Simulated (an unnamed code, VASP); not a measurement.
# La4VB23: VASP beside the unnamed code, part 2 of 3

One calculation is typed for both programs; each brings its own data sets and cutoff. How far apart do they land? The structure shown is the end of the VASP relaxation below.

VASP 6.6.1 and the unnamed code.

So far: The starting structure; VASP: relaxation, PBEsol.

**2. VASP: relaxation, PBEsol (continued)**

Level of this step: PBEsol, spin-polarised from a ferromagnetic start; plane waves and PAW (La, V, B) (VASP).

OUTCAR, selected parts (step 2):

```text
ion  position               nearest neighbor table
   1  0.000  0.000  0.000-   5 3.04
   2  0.500  0.500  0.000-   5 3.04
   3  0.500  0.000  0.500-   5 3.04
   4  0.000  0.500  0.500-   5 3.04
   5  0.650  0.650  0.500-  10 1.65  13 1.76  17 1.76  21 1.76  25 1.76   9 2.48   1 3.04   3 3.04
                             4 3.04   2 3.04
   6  0.150  0.150  0.500-   9 1.65  14 1.76  18 1.76  22 1.76  26 1.76
   7  0.150  0.650  0.000-  12 1.65  15 1.76  19 1.76  23 1.76  27 1.76
   8  0.650  0.150  0.000-  11 1.65  16 1.76  20 1.76  24 1.76  28 1.76
   9  0.350  0.350  0.500-   6 1.65  13 1.76  17 1.76  21 1.76  25 1.76   5 2.48
  10  0.850  0.850  0.500-   5 1.65  14 1.76  18 1.76  22 1.76  26 1.76
  11  0.850  0.350  0.000-   8 1.65  15 1.76  19 1.76  23 1.76  27 1.76
  12  0.350  0.850  0.000-   7 1.65  16 1.76  20 1.76  24 1.76  28 1.76
  13  0.650  0.500  0.650-  23 1.65   9 1.76  17 1.76   5 1.76  25 1.76
  14  0.150  0.000  0.650-  24 1.65  10 1.76  18 1.76   6 1.76  26 1.76
  15  0.150  0.500  0.150-  21 1.65  11 1.76  19 1.76   7 1.76  27 1.76
  16  0.650  0.000  0.150-  22 1.65  12 1.76  20 1.76   8 1.76  28 1.76
  17  0.500  0.650  0.650-  28 1.65   9 1.76  13 1.76  21 1.76   5 1.76
  18  0.000  0.150  0.650-  27 1.65  10 1.76  14 1.76  22 1.76   6 1.76
  19  0.000  0.650  0.150-  26 1.65  11 1.76  15 1.76  23 1.76   7 1.76
  20  0.500  0.150  0.150-  25 1.65  12 1.76  16 1.76  24 1.76   8 1.76
  21  0.350  0.500  0.350-  15 1.65   9 1.76   5 1.76  17 1.76  25 1.76
  22  0.850  0.000  0.350-  16 1.65  10 1.76   6 1.76  18 1.76  26 1.76
  23  0.850  0.500  0.850-  13 1.65  11 1.76   7 1.76  19 1.76  27 1.76
  24  0.350  0.000  0.850-  14 1.65  12 1.76   8 1.76  20 1.76  28 1.76
  25  0.500  0.350  0.350-  20 1.65   9 1.76  13 1.76   5 1.76  21 1.76
  26  0.000  0.850  0.350-  19 1.65  10 1.76  14 1.76   6 1.76  22 1.76
  27  0.000  0.350  0.850-  18 1.65  11 1.76  15 1.76   7 1.76  23 1.76
  28  0.500  0.850  0.850-  17 1.65  12 1.76  16 1.76   8 1.76  24 1.76

  LATTYP: Found a body centered cubic cell.
 ALAT       =     8.2625289928

 Subroutine GETGRP returns: Found  8 space group operations
 (whereof  2 operations were pure point group operations)

The static configuration has the point symmetry C_1h.
 The point group associated with its full space group is C_4v.

 Found     24 irreducible k-points:

   k-points           NKPTS =     24   k-points in BZ     NKDIM =     24   number of bands    NBANDS=     80

   dimension x,y,z NGX =    32 NGY =   32 NGZ =   32
   dimension x,y,z NGXF=    64 NGYF=   64 NGZF=   64

   ENCUT  =  320.0 eV  23.52 Ry    4.85 a.u.  10.44 10.44 10.44*2*pi/ulx,y,z

   NELECT =     118.0000    total number of electrons

 k-points in reciprocal lattice and weights: Automatic mesh
   0.00000000  0.00000000  0.00000000       0.016
   0.25000000  0.00000000  0.00000000       0.062
   0.00000000  0.00000000  0.25000000       0.031
   0.25000000  0.00000000 -0.25000000       0.062
   0.25000000 -0.25000000  0.00000000       0.031
   0.50000000  0.00000000  0.00000000       0.031
   0.00000000  0.00000000  0.50000000       0.016
   0.50000000  0.00000000  0.50000000       0.031
   0.50000000  0.50000000  0.00000000       0.016
[...]
0.25000000  0.50000000 -0.25000000       0.062
   0.50000000  0.50000000  0.50000000       0.016

 average (electrostatic) potential at core
       1 -95.2564       2 -95.2564       3 -95.2565       4 -95.2565       5 -36.4435
       6 -24.0319       7 -23.6929       8 -23.6929       9 -23.7604      10 -23.0993
      11 -23.7058      12 -23.7058      13 -23.6365      14 -23.9539      15 -23.7249
      16 -23.8280      17 -23.6365      18 -23.9539      19 -23.8280      20 -23.7249
      21 -23.6367      22 -23.9538      23 -23.7249      24 -23.8280      25 -23.6367
      26 -23.9538      27 -23.8280      28 -23.7249

 E-fermi :   8.6664

 spin component 1
 k-point     1 :       0.0000    0.0000    0.0000
  band No.  band energies     occupation
    ...
     53       6.5202      1.00000
     54       6.6629      1.00000
     55       6.6629      1.00000
     56       7.4476      1.00000
     57       7.5591      1.00000
     58       8.6767      0.45632
     59       9.1072     -0.00392
     60       9.2596     -0.00011
     61       9.2597     -0.00011
     62       9.2851     -0.00005
    ...

[...]
58       8.1227      1.00041
     59       8.5804      0.82927
     60       8.5847      0.81586
     61       8.8295      0.00605
     62       9.0122     -0.01729
     63       9.2002     -0.00053
     64       9.4102     -0.00000
     65       9.6558     -0.00000
    ...

 spin component 2
 k-point     1 :       0.0000    0.0000    0.0000
  band No.  band energies     occupation
    ...
     53       6.5932      1.00000
     54       6.7070      1.00000
     55       6.7070      1.00000
     56       7.5651      1.00000
     57       7.6807      1.00000
     58       8.7797      0.09556
     59       9.1235     -0.00286
     60       9.2768     -0.00007
     61       9.2768     -0.00007
     62       9.3411     -0.00001
    ...

 k-point     2 :       0.2500    0.0000    0.0000
  band No.  band energies     occupation
    ...
     54       6.4195      1.00000
     55       6.9488      1.00000
     56       7.4240      1.00000
     57       7.6980      1.00000
     58       8.4132      1.03521
     59       8.7734      0.11139
     60       8.8634     -0.02350
     61       9.1459     -0.00181
     62       9.2185     -0.00033
     63       9.3271     -0.00002
    ...

 k-point     3 :       0.0000    0.0000    0.2500
  band No.  band energies     occupation
    ...
     54       6.2045      1.00000
     55       6.7504      1.00000
     56       7.6791      1.00000
     57       7.7642      1.00000
     58       8.4685      1.02401
     59       8.9098     -0.03545
     60       9.0019     -0.01955
     61       9.0887     -0.00548
     62       9.3264     -0.00002
     63       9.7186     -0.00000
    ...

 k-point     4 :       0.2500    0.0000   -0.2500
  band No.  band energies     occupation
    ...
     54       6.4195      1.00000
     55       6.9488      1.00000
     56       7.4240      1.00000
     57       7.6980      1.00000
     58       8.4132      1.03521
     59       8.7734      0.11138
     60       8.8634     -0.02349
     61       9.1459     -0.00181
     62       9.2185     -0.00033
     63       9.3271     -0.00002
    ...

 k-point     5 :       0.2500   -0.2500    0.0000
  band No.  band energies     occupation
    ...
     54       6.2045      1.00000
     55       6.7505      1.00000
     56       7.6791      1.00000
     57       7.7642      1.00000
     58       8.4685      1.02402
     59       8.9098     -0.03545
     60       9.0019     -0.01954
     61       9.0887     -0.00548
     62       9.3264     -0.00002
     63       9.7186     -0.00000
    ...

  Total       10.9100971     10.9100971     29.5000247     -0.0069289     -0.0078234     -0.0078233
  in kB       61.9769508     61.9769508    167.5806878     -0.0393613     -0.0444422     -0.0444420
  external PRESSURE =      97.1781965 kB  Pullay stress =       0.0000000 kB

  energy-cutoff  :      320.00
  volume of cell :      282.04
      direct lattice vectors                 reciprocal lattice vectors
    -4.131264496  4.131264496  4.131264496     0.000000000  0.121028320  0.121028320
     4.131264496 -4.131264496  4.131264496     0.121028320  0.000000000  0.121028320
     4.131264496  4.131264496 -4.131264496     0.121028320  0.121028320  0.000000000

 POSITION                                       TOTAL-FORCE (eV/Angst)
 -----------------------------------------------------------------------------------
      0.02236      0.02236      8.23140        -0.003040     -0.003040     -0.000959
      4.10894      4.10894     -0.03107         0.003225      0.003225     -0.000920
      4.15359     -0.02237      4.10016        -0.003023      0.002986     -0.000855
     -0.02237      4.15359      4.10016         0.002986     -0.003023     -0.000855
      2.06563      2.06563      3.46180        -0.000013     -0.000013     -0.001844
      2.06564      2.06564     -0.71349        -0.000012     -0.000012     -0.012960
      2.06563     -2.06563      3.25177         0.000051     -0.000052     -0.008471
     -2.06563      2.06563      3.25177        -0.000052      0.000051     -0.008471
      2.06563      2.06563      0.88553        -0.000084     -0.000084      0.022674
      2.06561      2.06561      5.28477        -0.000102     -0.000102     -0.003834
      2.06563      6.19689      0.75847         0.000040     -0.000008      0.005238
      6.19689      2.06563      0.75847        -0.000008      0.000040      0.005238
      2.06564      3.37619      1.95902         0.000006     -0.011377      0.005350
      2.06563      3.32870     -1.91882        -0.000052     -0.000923      0.000191
      2.06564     -0.84985      1.97206         0.000045     -0.012956     -0.006967
      2.06563     -0.83051      6.17788        -0.000034     -0.016565      0.002945
      3.37619      2.06564      1.95902        -0.011377      0.000006      0.005350
      3.32870      2.06563     -1.91882        -0.000923     -0.000052      0.000191
     -0.83051      2.06563      6.17788        -0.016565     -0.000034      0.002945
     -0.84985      2.06564      1.97206        -0.012956      0.000045     -0.006967
      2.06564      0.75508      1.95901        -0.000095      0.011438      0.005316
     -2.06564      4.93383      2.21246        -0.000040      0.000796      0.000132
      2.06563      4.98112      1.97205         0.000072      0.013193     -0.006909
      6.19689      0.83051      2.04660        -0.000060      0.016584      0.002952
      0.75508      2.06564      1.95901         0.011438     -0.000095      0.005316
      4.93383     -2.06564      2.21246         0.000796     -0.000040      0.000132
      0.83051      6.19689      2.04660         0.016584     -0.000060      0.002952
      4.98112      2.06563      1.97205         0.013193      0.000072     -0.006909
 -----------------------------------------------------------------------------------
    total drift:                               -0.000281     -0.000281     -0.004305

  FREE ENERGIE OF THE ION-ELECTRON SYSTEM (eV)
  ---------------------------------------------------
  free  energy   TOTEN  =      -201.2839254317 eV

  energy  without entropy=     -201.2878307990  energy(sigma->0) =     -201.28522722

 reached required accuracy - stopping structural energy minimisation

 total charge
# of ion       s       p       d       f       tot
--------------------------------------------------
    1        2.012   5.633   0.704   0.228   8.577
    2        2.012   5.633   0.704   0.228   8.577
    3        2.012   5.633   0.704   0.228   8.577
    4        2.012   5.633   0.704   0.228   8.577
    5        0.744   0.938   4.256   0.000   5.939
    6        0.723   1.393   0.000   0.000   2.116
    7        0.706   1.402   0.000   0.000   2.108
    8        0.706   1.402   0.000   0.000   2.108
    9        0.731   1.484   0.000   0.000   2.215
   10        0.777   1.578   0.000   0.000   2.355
   11        0.703   1.399   0.000   0.000   2.102
   12        0.703   1.399   0.000   0.000   2.102
   13        0.719   1.372   0.000   0.000   2.091
   14        0.710   1.394   0.000   0.000   2.105
   15        0.712   1.417   0.000   0.000   2.129
   16        0.704   1.395   0.000   0.000   2.099
   17        0.719   1.372   0.000   0.000   2.091
   18        0.710   1.394   0.000   0.000   2.105
   19        0.704   1.395   0.000   0.000   2.099
   20        0.712   1.417   0.000   0.000   2.129
   21        0.719   1.372   0.000   0.000   2.091
   22        0.710   1.394   0.000   0.000   2.105
   23        0.712   1.417   0.000   0.000   2.129
   24        0.704   1.395   0.000   0.000   2.099
   25        0.719   1.372   0.000   0.000   2.091
   26        0.710   1.394   0.000   0.000   2.105
   27        0.704   1.395   0.000   0.000   2.099
   28        0.712   1.417   0.000   0.000   2.129
--------------------------------------------------
tot         25.225  55.842   7.072   0.911  89.050

 magnetization (x)
# of ion       s       p       d       f       tot
--------------------------------------------------
    1        0.001   0.001   0.011   0.005   0.018
    2        0.001   0.001   0.011   0.005   0.018
    3        0.001   0.001   0.011   0.005   0.018
    4        0.001   0.001   0.011   0.005   0.018
    5        0.007   0.000   0.362   0.000   0.369
    6        0.001  -0.001   0.000   0.000   0.000
    7        0.000   0.000   0.000   0.000   0.000
    8        0.000   0.000   0.000   0.000   0.000
    9        0.001  -0.000   0.000   0.000   0.000
   10       -0.002  -0.009   0.000   0.000  -0.011
   11        0.000  -0.001   0.000   0.000  -0.001
   12        0.000  -0.001   0.000   0.000  -0.001
   13       -0.000  -0.003   0.000   0.000  -0.004
   14        0.000  -0.000   0.000   0.000  -0.000
   15        0.000   0.001   0.000   0.000   0.001
   16       -0.000  -0.001   0.000   0.000  -0.001
   17       -0.000  -0.003   0.000   0.000  -0.004
   18        0.000  -0.000   0.000   0.000  -0.000
   19       -0.000  -0.001   0.000   0.000  -0.001
   20        0.000   0.001   0.000   0.000   0.001
   21       -0.000  -0.003   0.000   0.000  -0.004
   22        0.000  -0.000   0.000   0.000  -0.000
   23        0.000   0.001   0.000   0.000   0.001
   24       -0.000  -0.001   0.000   0.000  -0.001
   25       -0.000  -0.003   0.000   0.000  -0.004
   26        0.000  -0.000   0.000   0.000  -0.000
   27       -0.000  -0.001   0.000   0.000  -0.001
   28        0.000   0.001   0.000   0.000   0.001
--------------------------------------------------
tot          0.010  -0.025   0.406   0.020   0.412

[... 1 further part left out ...]
```

The magnetic state follows from one typed start and may not be the lowest. The data set V keeps the semicore shell frozen, which is cheaper and a little less accurate. The run keeps the 2 symmetry operations of its start, so it cannot find a distortion of lower symmetry.

Wall times of the underlying runs (PBEsol, spin-polarised, La4VB23, 28 atoms, k-mesh 4×4×4), on shared hosts:

| program | run | cutoff | hardware | wall time |
| --- | --- | --- | --- | --- |
| VASP | relaxation of atoms | 320 eV | 4 MPI ranks of Intel Xeon 6975P-C (Granite Rapids) | not given |
| unnamed code | SCF | 420 eV | 8 threads of Arm Neoverse N1 | 84 s |

[end of part 2 of 3]

[Lines on the potential files, build, host, timing and source positions are cut from VASP's logs without a mark.]

[Logs are printed without paths, hosts, clocks, repeated set-up lines and the standing remarks that a program may print on its own settings, such as how far it seeks lower states.]

[Hosts, paths, dates, database ids (printed as entryN), source tags and the programs' standing remarks are cut or masked in the printed files.]
